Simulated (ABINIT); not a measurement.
Crystal: TlCl.

```
CELL_PARAMETERS angstrom
3.83400 0.00000 0.00000
0.00000 3.83400 0.00000
0.00000 0.00000 3.83400
ATOMIC_POSITIONS crystal
Tl 0.00000 0.00000 0.00000
Cl 0.50000 0.50000 0.50000
```

Base run:

- Program: ABINIT 10.8.3 (patched build)
- Functional: LDA
- Potentials or basis: PseudoDojo NC SR LDA v0.4.1 standard
- Cutoff: 844 eV
- k mesh: 7 × 7 × 7
- Occupations: fermi-dirac, width 0.05 eV
- Spin: no spin polarisation

Its results: pressure -3.2 GPa.

Q: The run is repeated on the same cell with these changes: potentials or basis from PseudoDojo NC SR LDA v0.4.1 standard to JTH PAW LDA v2.0; cutoff from 844 eV to 680 eV; k mesh from 7 × 7 × 7 to 3 × 3 × 3. What comes out?

A: Pressure -3.6 GPa.

Caveats: some runs use coarse meshes.

Time and hardware: of two timed runs behind this (inputs of 2 atoms), the shorter needed 6.6 s of wall time and the longer 70 s, on one thread of Arm Neoverse V1. The hosts were shared, so the times are rough.
